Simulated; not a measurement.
**NaGdS2: fixed spin moment**

Does NaGdS2 want a moment, and how stiff is it? The total moment is held at a row of values. The runs shown use LAPW and crystal datasets. Companion runs by PAW are cited.

Method: DFT LDA, with the methods named in each step.

1 further run of the same task is left out (it didn't finish). Runs told in other sessions of the task aren't counted.

### Step 1. The starting structure

Symmetry: R-3m, No. 166, trigonal system. The conventional cell has a = 4.014 Å, b = 4.014 Å, c = 19.878 Å, α = 90.00°, β = 90.00°, γ = 120.00°. Na (site symmetry -3m) has 6 S at 2.93 Å in its first shell of neighbours. Gd (site symmetry -3m) is surrounded by 6 S at 2.77 Å. S (site symmetry 3m) is surrounded by 3 Gd at 2.77 Å and 3 Na at 2.93 Å.

Coordinates:

```
Na Gd S
1.0
     2.00690    1.15868    6.62600
    -2.00690    1.15868    6.62600
     0.00000   -2.31737    6.62600
Na Gd S
1 1 2
Direct
  0.00000 0.00000 0.00000
  0.50000 0.50000 0.50000
  0.24332 0.24332 0.24332
  0.75668 0.75668 0.75668
```

Atoms are numbered in the order of the input: Na1, Gd2, S3, S4.

### Step 2. Free moments, LAPW

input.yaml reads:

```yaml
crystal:
  lattice:
    - [2.0069, 1.1586842552, 6.626]
    - [-2.0069, 1.1586842552, 6.626]
    - [0.0, -2.3173685105, 6.626]
  atoms:
    - { symbol: Na, position: [0.0, 0.0, 0.0] }
    - { symbol: Gd, position: [0.5, 0.5, 0.5], spin: 6.9 }
    - { symbol: S, position: [0.24332, 0.24332, 0.24332] }
    - { symbol: S, position: [0.75668, 0.75668, 0.75668] }
magnetization:
  spin_polarized: true
kpoints:
  mp_grid: { grid: [7, 7, 7] }
scf:
  occupations: { method: fermi_dirac, width: 0.03 }
hamiltonian:
  xc: lda
  pseudopotentials: { kind: all_electron, lapw: { basis_error: 0.001 } }
output:
  forces: true
  stress: true
  eigenvalues: false
  populations: true
  dos: { projected: true, de: 0.1, e_range: [-8, 5] }
```

Launch:

```
$ dft run input.yaml --threads 2 --pin off --max-ram 6144MiB --backend cpu --events-out ev --progress --plain --runs-dir out
```

Output:

```text
settings of this run that can trade accuracy for cost: output.eigenvalues: false. Do not mix this run's numbers with those of runs without the same settings; the input reference describes each key
Na: projections on atomic orbitals take those of the free atom 1s2 2s2 2p6 3s1, of charge +0.00 (hamiltonian.pseudopotentials.projection_atoms)
Gd: projections on atomic orbitals take those of the free atom 1s2 2s2 2p6 3s2 3p6 3d10 4s2 4p6 4d10 4f7 5s2 5p6 5d1 6s2, of charge +0.00 (hamiltonian.pseudopotentials.projection_atoms)
S: projections on atomic orbitals take those of the free atom 1s2 2s2 2p6 3s2 3p4, of charge +0.00 (hamiltonian.pseudopotentials.projection_atoms)
LAPW: plane waves up to 7.443 Å⁻¹, error target 1.0e-3 eV per atom; small_component_spin mean_spin; Na in spheres of 1.585 Å, 9 of its electrons in bands, Dirac shells []; S in spheres of 1.189 Å, 14 of its electrons in bands, Dirac shells []; Gd in spheres of 1.585 Å, 34 of its electrons in bands, Dirac shells []
Engine: dft
Pseudopotentials: kind: all_electron
Pseudopotential: Na, LAPW, valence charge 9, Koelling and Harmon's equation, gaussian nucleus
Pseudopotential: Gd, LAPW, valence charge 34, Koelling and Harmon's equation, gaussian nucleus
Pseudopotential: S, LAPW, valence charge 14, Koelling and Harmon's equation, gaussian nucleus
Functional definition: SPW92
  exchange = slater_x
  correlation = pw_c
Crystal: 4 atoms, lattice volume = 92.447 Å³
Basis set: ecut = 211.08505148996804 eV, 663 PW (Γ), FFT grids on a1−a3, a2−a3, a3, exchange–correlation at level 2
Bands: 47, of which v1, the nominal top of the filled ones, is band 36 counted from 1 (35 counted from 0)
Symmetry: 12 space group operations
Space group: R-3m (ITA 166), of the structure as read, at distance tolerance 4.5e-5 Å
Magnetic group: BNS 166.97 (UNI 1327), of the structure as read, at distance tolerance 4.5e-5 Å
k-points: 44 of 343
Non-local potential: Na, projectors of the file, none
Non-local potential: Gd, projectors of the file, none
Non-local potential: S, projectors of the file, none
Initial density: superposition of atomic densities (chi_scale 0.1, normalization cell, long waves kept (reshape's long-wave potential 0.08 eV rms))
Starting moments: Σ|m| = 6.9 μB on 1 of 4 sites
Initial wavefunctions: plane waves of lowest kinetic energy (no species holds an atomic orbital)
Functional: x = slater, c = lda
iter 1 solved again at ethr=3.28e-3 eV; its pass at ethr=1.00e-1 eV (dr2=2.33e0 eV) is discarded
SCF iter   1: F=—  HF=-332556.955618 eV  |F-HF|=—  |Δ(HF+E_count)|=         —  Δρ=1.82e-2 (↑1.70e-2 ↓1.82e-2)  dr2=2.33e0  dr2_m=4.72e-4  M=7.000 μB ∫|m|=7.088 μB  β_m=0.30  ethr=3.28e-3  ⟨swp⟩=2.0  Hψ=26588  notcnv=0
Mixer restart at iter 1: flushing history
preconditioner: auto → Resta (q_TF=auto, 2.611 Å⁻¹)  ε∞=3.5  [insulator: Δε(μ)=2.556 eV  Ē_g=14.450 eV  σ=0.030 eV  W_gap=1.00  n_scr=28 (ndim 8)  ℏωp=22.8 eV  f_vac=0.034  D(μ)=0.00/eV (n_scr^D=0)  ε∞_Penn≈3.5]
spin=Collinear: Resta preconditioning applied to the charge; magnetization (m = ρ↑ − ρ↓) channel mixes plain (no charge-response kernel on spin).
SCF iter   2: F=—  HF=-332556.448607 eV  |F-HF|=—  |Δ(HF+E_count)|=   5.07e-1  Δρ=1.16e-2 (↑1.08e-2 ↓1.16e-2)  dr2=9.70e-1  dr2_m=2.30e-4  M=7.000 μB ∫|m|=7.089 μB  β_m=0.47  ethr=3.28e-3  ⟨swp⟩=2.0  Hψ=12761  notcnv=0
iter 3 solved again at ethr=1.36e-4 eV; its pass at ethr=1.37e-3 eV (dr2=9.68e-2 eV) is discarded
SCF iter   3: F=—  HF=-332556.295613 eV  |F-HF|=—  |Δ(HF+E_count)|=   1.53e-1  Δρ=3.65e-3 (↑3.65e-3 ↓3.63e-3)  dr2=9.66e-2  dr2_m=2.74e-5  M=7.000 μB ∫|m|=7.068 μB  β_m=0.71  ethr=1.36e-4  ⟨swp⟩=2.0  Hψ=20873  notcnv=0
SCF iter   4: F=—  HF=-332556.330495 eV  |F-HF|=—  |Δ(HF+E_count)|=         —  Δρ=7.20e-4 (↑6.63e-4 ↓7.20e-4)  dr2=1.85e-3  dr2_m=6.39e-5  M=7.000 μB ∫|m|=7.040 μB  β_m=0.86  ethr=1.36e-4  ⟨swp⟩=2.5  Hψ=13065  notcnv=0
the basis was enlarged: its passes take 360.6 KiB over the memory plan, 2 of 2 planned eigensolver slots
SCF iter   5: F=—  HF=-332556.334951 eV  |F-HF|=—  |Δ(HF+E_count)|=   4.46e-3  Δρ=1.68e-4 (↑1.68e-4 ↓1.68e-4)  dr2=1.31e-4  dr2_m=4.72e-6  M=7.000 μB ∫|m|=7.029 μB  β_m=0.87  ethr=2.61e-6  ⟨swp⟩=2.4  Hψ=12061  notcnv=0
SCF iter   6: F=—  HF=-332556.334995 eV  |F-HF|=—  |Δ(HF+E_count)|=   4.38e-5  Δρ=6.95e-5 (↑3.87e-5 ↓6.95e-5)  dr2=3.01e-5  dr2_m=6.71e-7  M=7.000 μB ∫|m|=7.027 μB  β_m=0.69  ethr=1.85e-7  ⟨swp⟩=3.0  Hψ=12527  notcnv=0
SCF iter   7: F=—  HF=-332556.334929 eV  |F-HF|=—  |Δ(HF+E_count)|=   6.62e-5  Δρ=3.13e-5 (↑3.13e-5 ↓2.50e-5)  dr2=2.78e-6  dr2_m=1.60e-7  M=7.000 μB ∫|m|=7.027 μB  β_m=0.66  ethr=4.24e-8  ⟨swp⟩=2.4  Hψ=12096  notcnv=0
SCF iter   8: F=—  HF=-332556.334927 eV  |F-HF|=—  |Δ(HF+E_count)|=   1.56e-6  Δρ=1.34e-5 (↑1.20e-5 ↓1.34e-5)  dr2=1.11e-6  dr2_m=2.92e-8  M=7.000 μB ∫|m|=7.027 μB  β_m=0.63  ethr=3.91e-9  ⟨swp⟩=2.0  Hψ=12012  notcnv=0
SCF iter   9: F=—  HF=-332556.334928 eV  |F-HF|=—  |Δ(HF+E_count)|=   5.41e-7  Δρ=5.04e-6 (↑4.92e-6 ↓5.04e-6)  dr2=1.72e-7  dr2_m=2.08e-9  M=7.000 μB ∫|m|=7.027 μB  β_m=0.78  ethr=1.56e-9  ⟨swp⟩=2.0  Hψ=12012  notcnv=0
SCF iter  10: F=—  HF=-332556.334928 eV  |F-HF|=—  |Δ(HF+E_count)|=   1.21e-7  Δρ=1.42e-6 (↑1.36e-6 ↓1.42e-6)  dr2=1.56e-8  dr2_m=8.46e-12  M=7.000 μB ∫|m|=7.027 μB  β_m=0.86  ethr=2.42e-10  ⟨swp⟩=2.0  Hψ=12012  notcnv=0
SCF iter  11: F=-332556.334928 eV  HF=-332556.334928 eV  |F-HF|=2.33e-10  |Δ(HF+E_count)|=   6.17e-9  Δρ=4.38e-7 (↑3.74e-7 ↓4.38e-7)  dr2=7.96e-10  dr2_m=2.92e-11  M=7.000 μB ∫|m|=7.027 μB  ethr=2.20e-11  ⟨swp⟩=2.0  Hψ=12012  notcnv=0
SCF 1 converged in 11 iterations: F = -332556.334928 eV  dr2 = 7.96e-10
SCF converged after 11 iterations
Magnetization: 7.0000 μB (39.0000 up, 32.0000 down)
Absolute magnetization: 7.0265 μB (∫|ρ↑−ρ↓|)
Spin contamination: 0.0093 ħ² per cell (⟨S²⟩ above its minimum at these occupations)
Per-site moments (μB) at R_I (Å): [(-0.0003704068397905047, 1.5845299367960248), (6.949001196084083, 1.5845299367960248), (-0.0005211098365807132, 1.1888982420846024), (-0.0005211098365807132, 1.1888982420846024)]
Free energy (F): -332556.334928 eV
Harris-Foulkes:  -332556.334928 eV  (|F-HF|=2.33e-10)
Internal energy: -332556.334928 eV  (E = F + TS)
E sigma→0 (E₀):  -332556.334928 eV
Fermi energy:    8.091263 eV
--- Per-component energies (eV) ---
  E_band       = -5588.623543
  E_kinetic    = 359200.894861
  E_xc         = -8299.425930
  E_electrostatic = -683457.803859  (all electrons and nuclei)
  E_smearing   = -0.000000  (= −TS)
  E_closure    = 0.000000  (closes the sum)
  E_atoms      = -332523.693764  (free atoms, spherical and without spin; not in F)
  Σ components = -332556.334928   (vs F -332556.334928, Δ=0.00e0)
  Basis errors (estimates in eV, not in F): energy 2.9e-4 per atom: plane waves 2.4e-4 (1.4e-4 summed), levels above the bands 1.5e-109, relativity 5.1e-8, radial functions 5.2e-5, core shells 1.6e-7; eigenvalues (radial functions only) 6.6e-6; not estimated: angular momenta, meshes, grids; target (lapw.basis_error) 1.0e-3; muffin-tin radii Na 1.585 Å, S 1.189 Å, Gd 1.585 Å
--- Forces (eV/Å), atoms counted from 1 ---
  atom   1  Na     0.00000000     0.00000000    -0.00000000
  atom   2  Gd     0.00000000     0.00000000     0.00000000
  atom   3  S      0.00000000     0.00000000    -0.27981891
  atom   4  S      0.00000000    -0.00000000     0.27981891
  max |Σ_I F_I| component: 0.00e0 eV/Å
--- Stress (GPa, compression-positive) ---
       -3.699259       0.000000       0.000000
        0.000000      -3.699259      -0.000000
        0.000000      -0.000000      -3.539856
  P = ⅓ Tr σ = -3.6461 GPa (-36.461 kbar)
--- Band table (eV; the first three rows and the last of 88) ---
  k-point 0 ↑: bands = ["-262.4740", "-262.4539", "-262.4539", "-195.4329", "-195.4329", "-141.1247", "-141.1247", "-141.1227", "-141.1227", "-141.1227", "-141.1227", "-134.4371", "-134.4325", "-134.4325", "-134.3847", "-134.3847", "-42.5914", "-36.4098", "-15.1011", "-15.0902", "-15.0902", "-13.9487", "-13.7664", "-13.7664", "-4.2405", "-3.2784", "3.8754", "3.9844", "3.9844", "4.0047", "4.0536", "4.0866", "4.0866", "4.1325", "5.4922", "5.4922", "7.2717", "7.3634", "7.3634", "10.4412", "10.4412", "10.8978", "10.9584", "12.5489", "12.9445", "12.9445", "16.0870"]
  k-point 1 ↑: bands = ["-262.4740", "-262.4539", "-262.4539", "-195.4329", "-195.4329", "-141.1247", "-141.1247", "-141.1227", "-141.1227", "-141.1227", "-141.1227", "-134.4371", "-134.4325", "-134.4325", "-134.3847", "-134.3847", "-42.5913", "-36.4076", "-15.1000", "-15.0934", "-15.0909", "-13.9361", "-13.8203", "-13.7772", "-4.0869", "-3.3240", "3.9752", "3.9783", "3.9958", "4.0222", "4.0565", "4.0846", "4.1117", "4.2215", "5.2951", "5.5745", "6.5159", "7.1048", "7.2522", "10.3042", "10.8755", "11.0901", "11.6898", "12.3699", "12.9316", "13.8679", "15.5583"]
  k-point 2 ↑: bands = ["-262.4740", "-262.4539", "-262.4539", "-195.4329", "-195.4329", "-141.1247", "-141.1247", "-141.1227", "-141.1227", "-141.1227", "-141.1227", "-134.4371", "-134.4325", "-134.4325", "-134.3847", "-134.3847", "-42.5911", "-36.4028", "-15.1006", "-15.0976", "-15.0925", "-13.9408", "-13.9044", "-13.8014", "-3.7646", "-3.3829", "3.9651", "4.0039", "4.0196", "4.0559", "4.0655", "4.0793", "4.0834", "4.6209", "5.1999", "5.3041", "5.6582", "6.7733", "6.8006", "9.9612", "11.6427", "11.6730", "12.2597", "13.1173", "13.6267", "14.1158", "15.4084"]
  k-point 43 ↓: bands = ["-256.6563", "-256.6439", "-256.6439", "-195.4341", "-195.4341", "-141.1251", "-141.1251", "-141.1246", "-141.1246", "-141.1246", "-141.1246", "-128.7334", "-128.7273", "-128.7273", "-128.7106", "-128.7106", "-42.5917", "-33.5045", "-15.0996", "-15.0936", "-15.0911", "-11.8570", "-11.6906", "-11.6275", "-3.8744", "-3.3992", "4.8770", "5.0657", "5.7765", "6.3277", "6.3571", "6.7100", "8.9362", "9.0351", "9.0367", "9.1172", "9.2111", "9.2857", "9.3100", "10.7652", "11.5846", "11.7010", "12.1546", "13.5820", "13.6419", "14.5901", "14.9028"]
--- Löwdin populations: 4 sites ---
  site symbol       q [e]    m [muB]
     0     Na     10.3353    -0.0021
     1     Gd     63.4403     6.9924
     2      S     16.5645     0.0028
     3      S     16.5645     0.0028
  spilling = 0.000890 (of n_electrons = 107.000000)
settings of this run that can trade accuracy for cost: output.eigenvalues: false. Do not mix this run's numbers with those of runs without the same settings; the input reference describes each key
```

It took 41 s on 2 threads of Arm Neoverse V2, shared host; peak memory 0.73 GiB.

Read from it: total moment 7.00 μB; site moments Na1 0.00, Gd2 6.95, S3 0.00, S4 0.00 μB; pressure -3.65 GPa; gap on the k mesh 1.57 eV.

States per cell in windows of 1 eV (zero at the valence-band top; grid of 0.10 eV, so sharp peaks spill over the borders):

| from | to | up | down | Gd 4f | S 3p | Gd 5d |
| --- | --- | --- | --- | --- | --- | --- |
| -4 | -3 | 7.21 | 0.18 | 6.71 | 0.47 | 0.10 |
| -3 | -2 | 1.90 | 1.78 | 0.18 | 2.57 | 0.52 |
| -2 | -1 | 2.41 | 2.74 | 0.10 | 4.07 | 0.79 |
| -1 | 0 | 1.49 | 1.30 | 0.13 | 2.47 | 0.11 |
| 0 | 1 | 0.00 | 0.00 | 0.00 | 0.00 | 0.00 |
| 1 | 2 | 0.00 | 6.91 | 6.67 | 0.10 | 0.09 |
| 2 | 3 | 0.76 | 0.27 | 0.08 | 0.12 | 0.72 |
| 3 | 4 | 0.93 | 0.84 | 0.04 | 0.19 | 1.32 |

### Step 3. No spin polarisation, LAPW

Changes to input.yaml since step 2:

```diff
@@ -7,7 +7,5 @@
     - { symbol: Na, position: [0.0, 0.0, 0.0] }
-    - { symbol: Gd, position: [0.5, 0.5, 0.5], spin: 6.9 }
+    - { symbol: Gd, position: [0.5, 0.5, 0.5] }
     - { symbol: S, position: [0.24332, 0.24332, 0.24332] }
     - { symbol: S, position: [0.75668, 0.75668, 0.75668] }
-magnetization:
-  spin_polarized: true
 kpoints:
```

Launch:

```
$ dft run input.yaml --threads 2 --pin off --max-ram 6144MiB --backend cpu --events-out ev --progress --plain --runs-dir out
```

Output, shortened:

```text
settings of this run that can trade accuracy for cost: output.eigenvalues: false. Do not mix this run's numbers with those of runs without the same settings; the input reference describes each key
Na: projections on atomic orbitals take those of the free atom 1s2 2s2 2p6 3s1, of charge +0.00 (hamiltonian.pseudopotentials.projection_atoms)
Gd: projections on atomic orbitals take those of the free atom 1s2 2s2 2p6 3s2 3p6 3d10 4s2 4p6 4d10 4f7 5s2 5p6 5d1 6s2, of charge +0.00 (hamiltonian.pseudopotentials.projection_atoms)
S: projections on atomic orbitals take those of the free atom 1s2 2s2 2p6 3s2 3p4, of charge +0.00 (hamiltonian.pseudopotentials.projection_atoms)
[...]
Entropy (-TS):   -0.155580 eV (-38.895 meV/atom)
Fermi energy:    7.808242 eV
[...]
--- Forces (eV/Å), atoms counted from 1 ---
  atom   1  Na     0.00000000     0.00000000     0.00000000
  atom   2  Gd    -0.00000000    -0.00000000     0.00000000
  atom   3  S      0.00000000     0.00000000    -0.55783153
  atom   4  S      0.00000000    -0.00000000     0.55783153
[...]
--- Stress (GPa, compression-positive) ---
       -5.199440       0.000000       0.000000
        0.000000      -5.199440      -0.000000
        0.000000      -0.000000      -5.158562
  P = ⅓ Tr σ = -5.1858 GPa (-51.858 kbar)
--- Band table (eV; the first three rows and the last of 44) ---
[...]
--- Löwdin populations: 4 sites ---
  site symbol       q [e]
     0     Na     10.3386
     1     Gd     63.5762
     2      S     16.4895
     3      S     16.4895
  spilling = 0.000993 (of n_electrons = 107.000000)
settings of this run that can trade accuracy for cost: output.eigenvalues: false. Do not mix this run's numbers with those of runs without the same settings; the input reference describes each key
```

Run time: 25 s. Hardware: 2 threads of Arm Neoverse V2, shared host; peak memory 0.51 GiB.

Read from it: pressure -5.19 GPa; no gap.

### Step 4. Total moment held at 1.4 μB, LAPW

Changes to input.yaml since step 3:

```diff
@@ -7,5 +7,9 @@
     - { symbol: Na, position: [0.0, 0.0, 0.0] }
-    - { symbol: Gd, position: [0.5, 0.5, 0.5] }
+    - { symbol: Gd, position: [0.5, 0.5, 0.5], spin: 1.4 }
     - { symbol: S, position: [0.24332, 0.24332, 0.24332] }
     - { symbol: S, position: [0.75668, 0.75668, 0.75668] }
+magnetization:
+  spin_polarized: true
+  initial_magnetization: 1.4
+  spin_locking: { lock_magnetization: hard }
 kpoints:
@@ -21,3 +25 @@
   eigenvalues: false
-  populations: true
-  dos: { projected: true, de: 0.1, e_range: [-8, 5] }
```

Launch:

```
$ dft run input.yaml --threads 2 --pin off --max-ram 6144MiB --backend cpu --events-out ev --progress --plain --runs-dir out
```

Output, shortened:

```text
Warning: where an SCF of this run starts from atoms to list the orders of its open shells, Gd (site 1, from 0) starts with 7.00 μB on its 4f shell, in the place of the 1.40 μB that the deck gives it: an open f shell starts with all that it can hold by Hund's first rule. To start from [...]
settings of this run that can trade accuracy for cost: output.eigenvalues: false. Do not mix this run's numbers with those of runs without the same settings; the input reference describes each key
LAPW: plane waves up to 7.443 Å⁻¹, error target 1.0e-3 eV per atom; small_component_spin mean_spin; Na in spheres of 1.585 Å, 9 of its electrons in bands, Dirac shells []; S in spheres of 1.189 Å, 14 of its electrons in bands, Dirac shells []; Gd in spheres of 1.585 Å, 34 of its electrons [...]
[... 3 set-up lines as earlier in the session ...]
[...]
Absolute magnetization: 3.0112 μB (∫|ρ↑−ρ↓|)
Spin contamination: 2.5343 ħ² per cell (⟨S²⟩ above its minimum at these occupations)
Per-site moments (μB) at R_I (Å): [(-0.007872464892506592, 1.5845299367960248), (1.537826537291572, 1.5845299367960248), (-0.05011670793878675, 1.1888982420846024), (-0.05011670793878675, 1.1888982420846024)]
Free energy (F): -332550.437328 eV
[...]
E sigma→0 (E₀):  -332550.430354 eV
Entropy (-TS):   -0.013948 eV (-3.487 meV/atom)
Fermi energy:    7.675097 (↑ 7.428543, ↓ 7.921651) eV
[...]
--- Forces (eV/Å), atoms counted from 1 ---
  atom   1  Na    -0.00000000     0.00000000     0.00000000
  atom   2  Gd     0.00000000     0.00000000    -0.00000000
  atom   3  S      0.01880235     0.01085554    -0.37292924
  atom   4  S     -0.01880235    -0.01085554     0.37292924
[...]
--- Stress (GPa, compression-positive) ---
       -3.677366      -0.037869       0.106599
       -0.037869      -3.633639       0.061545
        0.106599       0.061545      -4.255621
  P = ⅓ Tr σ = -3.8555 GPa (-38.555 kbar)
settings of this run that can trade accuracy for cost: output.eigenvalues: false. Do not mix this run's numbers with those of runs without the same settings; the input reference describes each key
```

Run time: 33 min. Hardware: 2 threads of Arm Neoverse V2, shared host; peak memory 3.7 GiB.

Result: total moment 1.40 μB; site moments Na1 -0.01, Gd2 1.54, S3 -0.05, S4 -0.05 μB; pressure -3.86 GPa.

[end of part 1 of 2]
